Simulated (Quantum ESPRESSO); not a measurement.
A calculation with Quantum ESPRESSO 7.5 of NbW (ASE script, structure from a P1 CIF):

The input run.py:

```python
import numpy as np
from ase.calculators.espresso import Espresso, EspressoProfile
from ase.io import read

atoms = read('NbW.cif')

input_data = {
    'control': {'calculation': 'scf', 'prefix': 'pwscf', 'outdir': './tmp', 'tprnfor': True, 'tstress': True, 'disk_io': 'nowf'},
    'system': {'ecutwfc': 55.0, 'ecutrho': 440.0, 'nbnd': 21, 'occupations': 'smearing', 'smearing': 'fd', 'degauss': 0.00367493},
    'electrons': {'conv_thr': 4e-10, 'electron_maxstep': 120, 'mixing_beta': 0.5},
}
pseudopotentials = {'W': 'W_pbe_v1.2.uspp.F.UPF', 'Nb': 'Nb.pbe-spn-kjpaw_psl.0.3.0.UPF'}
profile = EspressoProfile(command='pw.x', pseudo_dir='pseudo')
dft = Espresso(profile=profile, input_data=input_data, pseudopotentials=pseudopotentials, kpts=(10, 10, 6), koffset=(0, 0, 0))
atoms.calc = dft

print(f'energy {atoms.get_potential_energy():.8f} eV')
print('forces (eV/A)')
print(np.round(atoms.get_forces(), 6))
print('stress (eV/A^3, Voigt)')
print(np.round(atoms.get_stress(), 8))
print(f'Fermi level {dft.get_fermi_level():.4f} eV')
```

Contents of NbW.cif:

```cif
data_NbW
_cell_length_a 2.79024309
_cell_length_b 2.79024309
_cell_length_c 4.59849466
_cell_angle_alpha 90.00000000
_cell_angle_beta 90.00000000
_cell_angle_gamma 109.14487325
_space_group_name_H-M_alt 'P1'
_space_group_name_Hall 'P 1'
_space_group_IT_number 1
loop_
_space_group_symop_operation_xyz
'x,y,z'
loop_
_atom_site_label
_atom_site_type_symbol
_atom_site_symmetry_multiplicity
_atom_site_Wyckoff_symbol
_atom_site_fract_x
_atom_site_fract_y
_atom_site_fract_z
_atom_site_occupancy
W1 W 1 a 0.5000000000 0.5000000000 0.5000000000 1
Nb1 Nb 1 a 0.0000000000 0.0000000000 0.0000000000 1
```

Potentials or basis: SSSP 1.3 efficiency PBE.

The run is started by

```sh
$ OMP_NUM_THREADS=1 python run.py
```

The cell comes from a database or a generator and needn't be the stable form of this composition.

Task: Write the same calculation in another form: native input, structure typed inline.

Result: As run:

The input pw.in:

```
&CONTROL
  calculation = 'scf'
  prefix = 'pwscf'
  outdir = './tmp'
  pseudo_dir = './pseudo'
  tprnfor = .true.
  tstress = .true.
  disk_io = 'low'
/
&SYSTEM
  ibrav = 0
  celldm(1) = 8
  nat = 2
  ntyp = 2
  ecutwfc = 55
  ecutrho = 440
  nbnd = 21
  occupations = 'smearing'
  smearing = 'fd'
  degauss = 0.00367493
/
&ELECTRONS
  conv_thr = 4d-10
  electron_maxstep = 120
  mixing_beta = 0.5
/
ATOMIC_SPECIES
W    183.8400 W_pbe_v1.2.uspp.F.UPF
Nb    92.9064 Nb.pbe-spn-kjpaw_psl.0.3.0.UPF
CELL_PARAMETERS alat
  0.3820622885574  -0.5370665091851   0.0000000000000
  0.3820622885574   0.5370665091851   0.0000000000000
  0.0000000000000   0.0000000000000   1.0862369375169
ATOMIC_POSITIONS crystal
W      0.5000000000    0.5000000000    0.5000000000
Nb     0.0000000000    0.0000000000    0.0000000000
K_POINTS automatic
10 10 6 0 0 0
```

The input pp_density.in:

```
&INPUTPP
  prefix = 'pwscf'
  outdir = './tmp'
  filplot = 'density.dat'
  plot_num = 0
/
&PLOT
  nfile = 1
  filepp(1) = 'density.dat'
  iflag = 3
  output_format = 6
  fileout = 'density.cube'
/
```

pp_potential.in

```
&INPUTPP
  prefix = 'pwscf'
  outdir = './tmp'
  filplot = 'potential.dat'
  plot_num = 11
/
&PLOT
  nfile = 1
  filepp(1) = 'potential.dat'
  iflag = 3
  output_format = 6
  fileout = 'potential.cube'
/
```

Potentials or basis: SSSP 1.3 efficiency PBE.

Command:

```sh
$ OMP_NUM_THREADS=1 pw.x -in pw.in > pw.out
$ OMP_NUM_THREADS=1 pp.x -in pp_density.in > pp_density.out
$ OMP_NUM_THREADS=1 pp.x -in pp_potential.in > pp_potential.out
```

Both were run:

|  | ASE script, structure from a P1 CIF | native input, structure typed inline |
| --- | --- | --- |
| Pressure | 0.5 GPa | 0.5 GPa |
| Band gap on the k mesh | none (metal or under the smearing width) | none (metal or under the smearing width) |

Keys that steer only the numerical path or the files written may differ.

Time and hardware: of two timed runs behind this (PBE single point; inputs of 2 atoms), the shorter took 78 s of wall time and the longer 1.9 min, on one thread of Arm Neoverse V1. The hosts were shared, so the times are rough.
